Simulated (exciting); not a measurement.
Input of an exciting sodium run:

The input input.xml:

```xml
<input>
  <title>LaSe</title>
  <structure speciespath="./" tshift="false">
    <crystal scale="1">
      <basevect>0.000000000000 5.725870157616 5.725870157616</basevect>
      <basevect>5.725870157616 0.000000000000 5.725870157616</basevect>
      <basevect>5.725870157616 5.725870157616 0.000000000000</basevect>
    </crystal>
    <species speciesfile="La.xml" rmt="2.3">
      <atom coord="0.000000000000 0.000000000000 0.000000000000"/>
    </species>
    <species speciesfile="Se.xml" rmt="2">
      <atom coord="0.500000000000 0.500000000000 0.500000000000"/>
    </species>
  </structure>
  <groundstate do="fromscratch" ngridk="8 8 8" rgkmax="9" gmaxvr="14" lmaxapw="10" lmaxmat="10" lmaxvr="8" xctype="GGA_PBE" stype="Fermi Dirac" swidth="0.00183747" nempty="16" ValenceRelativity="iora*" epsengy="1e-05" epspot="1e-05" maxscl="60" tforce="true" outputlevel="normal"/>
</input>
```

Potentials or basis: all-electron LAPW+lo, shipped species files, valence relativity iora*.

Launch:

```console
$ OMP_NUM_THREADS=1 exciting_smp
```

**Question.** Predict the band gap on the k mesh.

**Answer.** None (metal or under the smearing width).

 The run has no spin-orbit coupling, so splittings on La are missing.

Cost: the PBE single point behind this (2 atoms in its input) needed 3.7 min of wall time on one thread of Arm Neoverse V1. The host was shared, so the time is rough.
